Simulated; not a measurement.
**Run record: CaNiGeH**

We look at CaNiGeH: an experimental structure (space group P4/nmm), with 8 atoms per cell. Sizeable forces remain on the atoms, so the positions aren't those of the computed minimum. Source: COD entry 4118243, which need not be the ambient phase.

Computed with DFT, PBE, PAW, plane waves, scalar-relativistic in a development build ahead of 0.2.0.

Input file:

```yaml
crystal:
  lattice:
    - [3.9995, 0.0, 0.0]
    - [0.0, 3.9995, 0.0]
    - [0.0, 0.0, 7.75966]
  atoms:
    - { symbol: Ca, position: [0.5, 0.0, 0.15473] }
    - { symbol: Ca, position: [0.0, 0.5, 0.84527] }
    - { symbol: Ni, position: [0.0, 0.0, 0.5], spin: 2.0, spin_axis: [0.0, 0.0, 2.0] }
    - { symbol: Ni, position: [0.5, 0.5, 0.5], spin: 2.0, spin_axis: [0.0, 0.0, -2.0] }
    - { symbol: Ge, position: [0.5, 0.0, 0.65441] }
    - { symbol: Ge, position: [0.0, 0.5, 0.34559] }
    - { symbol: H, position: [0.0, 0.0, 0.0] }
    - { symbol: H, position: [0.5, 0.5, 0.0] }
hamiltonian:
  xc: pbe
  pseudopotentials: { kind: paw }
  noncollinear_xc: multicollinear
basis:
  ecutwfc: 420
kpoints:
  mp_grid: { grid: [4, 4, 2] }
scf:
  occupations: { method: fermi_dirac, width: 0.1 }
  lower_state_search: "off"
  max_iter: 150
output:
  forces: true
  stress: true
magnetization:
  noncollinear: true
```

Command:
```sh
dft run input.yaml --threads 4 --pin off --max-ram 9216MiB --backend cpu --events-out ev --progress --plain --runs-dir out
```

Program output, abridged:

```
Pseudopotentials: kind: paw
Pseudopotential: Ca, paw, valence charge 10, recommended cutoff 420 eV (normal), Ca.paw
Pseudopotential: Ni, paw, valence charge 18, recommended cutoff 420 eV (normal), Ni.paw
Pseudopotential: Ge, paw, valence charge 14, recommended cutoff 420 eV (normal), Ge.paw
Pseudopotential: H, paw, valence charge 1, recommended cutoff 420 eV (normal), H.paw
Functional definition: PBE
Crystal: 8 atoms, lattice volume = 124.124 Å³
Basis set: ecut = 420 eV, 2425 PW (Γ), exchange–correlation on 54×54×108 points (8 copies of the dense FFT grid, shifted against one another)
Bands: 104, of which v1, the nominal top of the filled ones, is band 86 counted from 1 (85 counted from 0)
Symmetry: 16 space group operations + 16 with time reversal
Moments: of one size on atoms that these operations exchange, one fixing the others by the rotation that the starting moments gave each, and all in one plane where the starting moments lie in one or along one axis (crystal.symmetry.detect: false holds none)
k-points: 12 of 32
Non-local potential: Ca, projectors of the file, l = 0: 3, l = 1: 2, l = 2: 2
Non-local potential: Ni, projectors of the file, l = 0: 3, l = 1: 2, l = 2: 3, l = 3: 1
Non-local potential: Ge, projectors of the file, l = 0: 2, l = 1: 2, l = 2: 3, l = 3: 1
Non-local potential: H, projectors of the file, l = 0: 2, l = 1: 1
Initial density: superposition of atomic densities (chi_scale 0.1, normalization cell, long waves kept (reshape's long-wave potential 0.92 eV rms))
Starting moments: Σ|m| = 4 μB on 2 of 8 sites
Starting magnetic order: antiferromagnet; an inversion exchanges its spin sublattices: spin-degenerate at every k-point
Initial wavefunctions: pseudopotential atomic-orbital guess
Functional: x = pbe(κ = 0.804, μ = 0.2195149727645171), c = pbe(β = 0.06672455060314922)
SCF iter   1: F=—  HF=-23943.000375 eV  |F-HF|=—  |Δ(HF+E_count)|=         —  Δρ=1.86e-1  dr2=6.98e1  dr2_m=8.88e-1  ethr=3.10e-3  |M|=7.39e-16 ∫|m|=3.03e0 μB  |m|>n=0.0e0 m-floor=3.6e-2 τ_xc=0.0e0  β_m=0.30  ⟨swp⟩=9.1  Hψ=5607  notcnv=0
preconditioner: auto → Kerker (q_TF=auto, 2.566 Å⁻¹)  [metal: Δε(μ)=0.113 eV  Ē_g=14.353 eV  σ=0.100 eV  W_gap=0.27  n_scr=38 (ndim 8)  ℏωp=27.1 eV  f_vac=0.000  D(μ)=4.90/eV (n_scr^D=38)]
spin=Noncollinear: Kerker preconditioning applied to the charge; magnetization (m_x, m_y, m_z) channels mix plain (no charge-response kernel on spin).
SCF iter   2: F=—  HF=-23942.297591 eV  |F-HF|=—  |Δ(HF+E_count)|=   7.03e-1  Δρ=1.78e-1  dr2=2.71e1  dr2_m=8.49e0  ethr=3.10e-3  |M|=2.58e-16 ∫|m|=7.37e-1 μB  |m|>n=0.0e0 m-floor=0.0e0 τ_xc=0.0e0  β_m=0.30  ⟨swp⟩=4.0  Hψ=3294  notcnv=0
SCF iter   3: F=—  HF=-23939.710458 eV  |F-HF|=—  |Δ(HF+E_count)|=    2.59e0  Δρ=8.96e-2  dr2=5.58e0  dr2_m=2.28e0  ethr=3.10e-3  |M|=5.66e-16 ∫|m|=1.24e0 μB  |m|>n=0.0e0 m-floor=0.0e0 τ_xc=0.0e0  β_m=0.30  ⟨swp⟩=3.2  Hψ=2751  notcnv=0  defer=42
SCF iter   4: F=—  HF=-23939.132338 eV  |F-HF|=—  |Δ(HF+E_count)|=   5.78e-1  Δρ=7.09e-2  dr2=2.77e0  dr2_m=1.43e0  ethr=3.10e-3  |M|=4.31e-16 ∫|m|=1.12e0 μB  |m|>n=0.0e0 m-floor=0.0e0 τ_xc=0.0e0  β_m=0.30  ⟨swp⟩=3.1  Hψ=2088  notcnv=0  defer=32
SCF iter   5: F=—  HF=-23938.898124 eV  |F-HF|=—  |Δ(HF+E_count)|=   2.34e-1  Δρ=6.90e-2  dr2=3.11e-1  dr2_m=1.36e0  ethr=3.10e-3  |M|=2.35e-16 ∫|m|=8.09e-1 μB  |m|>n=0.0e0 m-floor=0.0e0 τ_xc=0.0e0  β_m=0.30  ⟨swp⟩=3.0  Hψ=1647  notcnv=0  defer=44
SCF iter   6: F=—  HF=-23938.953402 eV  |F-HF|=—  |Δ(HF+E_count)|=   5.53e-2  Δρ=5.08e-2  dr2=8.72e-1  dr2_m=7.34e-1  ethr=3.61e-4  |M|=3.75e-16 ∫|m|=7.72e-1 μB  |m|>n=0.0e0 m-floor=0.0e0 τ_xc=0.0e0  β_m=0.30  ⟨swp⟩=3.1  Hψ=2618  notcnv=0  defer=70
SCF iter   7: F=—  HF=-23938.971391 eV  |F-HF|=—  |Δ(HF+E_count)|=   1.80e-2  Δρ=4.48e-2  dr2=1.61e-1  dr2_m=5.70e-1  ethr=3.61e-4  |M|=4.48e-17 ∫|m|=6.26e-1 μB  |m|>n=0.0e0 m-floor=0.0e0 τ_xc=0.0e0  β_m=0.30  ⟨swp⟩=2.1  Hψ=1659  notcnv=0  defer=78
SCF iter   8: F=—  HF=-23938.993042 eV  |F-HF|=—  |Δ(HF+E_count)|=   2.17e-2  Δρ=3.79e-2  dr2=3.87e-2  dr2_m=4.09e-1  ethr=1.87e-4  |M|=1.60e-16 ∫|m|=5.22e-1 μB  |m|>n=0.0e0 m-floor=0.0e0 τ_xc=0.0e0  β_m=0.30  ⟨swp⟩=1.5  Hψ=1256  notcnv=0  defer=78
Mixer restart at iter 8: flushing history
spin-set hold released at iteration 8 (site moments contracting): the magnetisation degrees of freedom join the quasi-Newton model from the next iteration; the mixer history was flushed
SCF iter   9: F=—  HF=-23939.016646 eV  |F-HF|=—  |Δ(HF+E_count)|=   2.36e-2  Δρ=3.25e-2  dr2=1.30e-2  dr2_m=3.00e-1  ethr=4.50e-5  |M|=1.44e-16 ∫|m|=4.27e-1 μB  |m|>n=0.0e0 m-floor=0.0e0 τ_xc=0.0e0  β_m=0.65  ⟨swp⟩=2.0  Hψ=1592  notcnv=0  defer=78
SCF iter  10: F=—  HF=-23939.116392 eV  |F-HF|=—  |Δ(HF+E_count)|=   9.97e-2  Δρ=2.64e-2  dr2=6.74e-1  dr2_m=7.23e-2  ethr=1.52e-5  |M|=6.30e-17 ∫|m|=2.67e-1 μB  |m|>n=0.0e0 m-floor=0.0e0 τ_xc=0.0e0  β_m=0.67  ⟨swp⟩=3.0  Hψ=2573  notcnv=0  defer=78
SCF iter  11: F=—  HF=-23939.075633 eV  |F-HF|=—  |Δ(HF+E_count)|=   4.08e-2  Δρ=4.66e-3  dr2=2.12e-2  dr2_m=5.05e-4  ethr=1.52e-5  |M|=2.38e-18 ∫|m|=1.83e-2 μB  |m|>n=0.0e0 m-floor=0.0e0 τ_xc=0.0e0  β_m=0.62  ⟨swp⟩=2.8  Hψ=2659  notcnv=0  defer=82
SCF iter  12: F=—  HF=-23939.073676 eV  |F-HF|=—  |Δ(HF+E_count)|=   1.96e-3  Δρ=4.99e-4  dr2=3.16e-4  dr2_m=7.07e-5  ethr=1.52e-5  |M|=8.97e-19 ∫|m|=1.61e-2 μB  |m|>n=0.0e0 m-floor=0.0e0 τ_xc=0.0e0  β_m=0.64  ⟨swp⟩=2.5  Hψ=2054  notcnv=0  defer=82
SCF iter  13: F=—  HF=-23939.073800 eV  |F-HF|=—  |Δ(HF+E_count)|=   1.24e-4  Δρ=8.14e-4  dr2=8.28e-4  dr2_m=2.18e-5  ethr=3.67e-7  |M|=8.75e-19 ∫|m|=9.09e-3 μB  |m|>n=0.0e0 m-floor=0.0e0 τ_xc=0.0e0  β_m=0.64  ⟨swp⟩=2.0  Hψ=1966  notcnv=0  defer=82
SCF iter  14: F=—  HF=-23939.073810 eV  |F-HF|=—  |Δ(HF+E_count)|=   1.04e-5  Δρ=5.44e-4  dr2=4.08e-4  dr2_m=3.35e-6  ethr=3.67e-7  |M|=4.32e-19 ∫|m|=1.72e-3 μB  |m|>n=0.0e0 m-floor=5.1e-5 τ_xc=0.0e0  β_m=0.61  ⟨swp⟩=2.2  Hψ=1430  notcnv=0  defer=82
SCF iter  15: F=—  HF=-23939.073781 eV  |F-HF|=—  |Δ(HF+E_count)|=   2.87e-5  Δρ=5.64e-5  dr2=1.69e-5  dr2_m=1.13e-8  ethr=3.67e-7  |M|=4.10e-21 ∫|m|=2.93e-4 μB  |m|>n=0.0e0 m-floor=0.0e0 τ_xc=0.0e0  β_m=0.80  ⟨swp⟩=2.0  Hψ=1305  notcnv=0  defer=82
SCF iter  16: F=—  HF=-23939.073976 eV  |F-HF|=—  |Δ(HF+E_count)|=   1.95e-4  Δρ=5.55e-5  dr2=6.58e-6  dr2_m=2.72e-7  ethr=1.97e-8  |M|=1.53e-19 ∫|m|=7.21e-4 μB  |m|>n=0.0e0 m-floor=0.0e0 τ_xc=0.0e0  β_m=0.87  ⟨swp⟩=2.0  Hψ=1524  notcnv=0  defer=82
SCF iter  17: F=—  HF=-23939.073976 eV  |F-HF|=—  |Δ(HF+E_count)|=   4.50e-7  Δρ=3.91e-5  dr2=1.73e-6  dr2_m=1.21e-8  ethr=7.65e-9  |M|=2.05e-21 ∫|m|=2.50e-4 μB  |m|>n=0.0e0 m-floor=4.3e-4 τ_xc=0.0e0  β_m=0.93  ⟨swp⟩=1.9  Hψ=1246  notcnv=0  defer=82
iter 18 did not close the SCF: its close was put off for a magnetic moment that had not settled (scf_convergence_deferred on its scf_iter line)
SCF iter  18: F=-23939.073975 eV  HF=-23939.073975 eV  |F-HF|=5.68e-9  |Δ(HF+E_count)|=   5.68e-8  Δρ=2.77e-6  dr2=8.61e-9  dr2_m=1.50e-9  ethr=1.16e-10  |M|=1.33e-20 ∫|m|=7.57e-5 μB  |m|>n=0.0e0 m-floor=3.6e-2 τ_xc=0.0e0  β_m=0.95  ⟨swp⟩=3.0  Hψ=4554  notcnv=0
SCF iter  19: F=-23939.073975 eV  HF=-23939.073975 eV  |F-HF|=1.87e-9  |Δ(HF+E_count)|=   1.38e-9  Δρ=1.51e-6  dr2=2.24e-9  dr2_m=1.50e-11  ethr=1.00e-11  |M|=4.38e-22 ∫|m|=9.78e-6 μB  |m|>n=0.0e0 m-floor=3.6e-2 τ_xc=0.0e0  ⟨swp⟩=2.0  Hψ=2980  notcnv=0
WARN: the starting moments were not kept: the SCF closed with an absolute magnetisation of 9.7e-6 μB, where they sum to 4 μB in size (2 sites). That is at most 0.1 of that sum. Measured as dr2_m measures the in/out step, that magnetisation stands 1.2e-11 eV from none, at or under the dr2_threshold of 1.0e-7 eV: it is no larger than a step whose dr2_m would equal this threshold. The system may hold no moment; this SCF shows only that its start led to no more than that. [...]
SCF 1 converged in 19 iterations: F = -23939.073975 eV  dr2 = 2.24e-9
  greatest PAW one-centre occupation: 1.001 electrons in one spin orbital (limit 2), on the Ni atom at site 2 (counted from 0), in its partial waves of l = 1
SCF converged after 19 iterations
Stability not checked: this state was not tested for a lower state beside it, because this non-collinear magnet's GGA is evaluated by the locally collinear projection, under which the energy is not smooth in the magnetisation (locally_collinear_gga; see scf.lower_state_search)
Magnetization: |M| = 0.0000 μB,  M = (+0.0000, +0.0000, -0.0000) μB
Absolute magnetization: 0.0000 μB (∫|m|, with the PAW one-centre terms)
Moment direction: held on its axis by an average over the rotations of spin about it
  site 0: m = (+0.0000, +0.0000, +0.0000) μB, |m| = 0.0000 μB  (R = 0.96 Å)
  site 1: m = (+0.0000, +0.0000, -0.0000) μB, |m| = 0.0000 μB  (R = 0.96 Å)
  site 2: m = (+0.0000, +0.0000, -0.0000) μB, |m| = 0.0000 μB  (R = 0.96 Å)
  site 3: m = (+0.0000, +0.0000, +0.0000) μB, |m| = 0.0000 μB  (R = 0.96 Å)
  site 4: m = (+0.0000, +0.0000, -0.0000) μB, |m| = 0.0000 μB  (R = 0.96 Å)
  site 5: m = (+0.0000, +0.0000, +0.0000) μB, |m| = 0.0000 μB  (R = 0.96 Å)
  site 6: m = (+0.0000, +0.0000, -0.0000) μB, |m| = 0.0000 μB  (R = 0.96 Å)
  site 7: m = (+0.0000, +0.0000, +0.0000) μB, |m| = 0.0000 μB  (R = 0.96 Å)
Free energy (F): -23939.073975 eV
Harris-Foulkes:  -23939.073975 eV  (|F-HF|=1.87e-9)
Internal energy: -23938.986421 eV  (E = F + TS)
E sigma→0 (E₀):  -23939.030198 eV
Entropy (-TS):   -0.087555 eV (-10.944 meV/atom)
Fermi energy:    9.854411 eV
--- Per-component energies (eV) ---
  E_band       = -1346.073403
  E_kinetic    = 1376.888003
  E_local      = -19933.903873  (includes V_loc(G=0)·N_el)
  E_nonlocal   = 2241.559068
  E_hartree    = 8750.395331
  E_xc         = -615.641739
  E_vxc        = -716.760341  (∫ρ·V_xc dr)
  E_paw        = -9020.988748  (= ΣΔE_a)
  E_vpaw       = -1814.640430  (= ΣTr[D̂ρ^β])
  E_aug_tail   = -0.000886  (compensation charges beyond the density's cutoff)
  E_ewald      = -6737.293579
  E_smearing   = -0.087555  (= −TS)
  E_closure    = 0.000000  (closes the sum)
  Σ components = -23939.073975   (vs F -23939.073975, Δ=0.00e0)
--- Forces (eV/Å), atoms counted from 1 ---
  atom   1  Ca     0.00000000     0.00000000    -0.10001681
  atom   2  Ca     0.00000000    -0.00000000     0.10001681
  atom   3  Ni    -0.00000000     0.00000000     0.00000000
  atom   4  Ni    -0.00000000     0.00000000     0.00000000
  atom   5  Ge     0.00000000     0.00000000     0.51238253
  atom   6  Ge     0.00000000     0.00000000    -0.51238253
  atom   7  H      0.00000000     0.00000000     0.00000000
  atom   8  H      0.00000000     0.00000000     0.00000000
  max |Σ_I F_I| component: 1.45e-25 eV/Å
--- Stress (GPa, compression-positive) ---
        1.000779       0.000000       0.000000
        0.000000       1.000779       0.000000
        0.000000       0.000000       1.006004
  P = ⅓ Tr σ = 1.0025 GPa (10.025 kbar)
```

The program warns that the starting moments weren't kept.

The run took 20 s on 4 threads of Arm Neoverse V1 (shared host), peak memory 0.98 GiB.
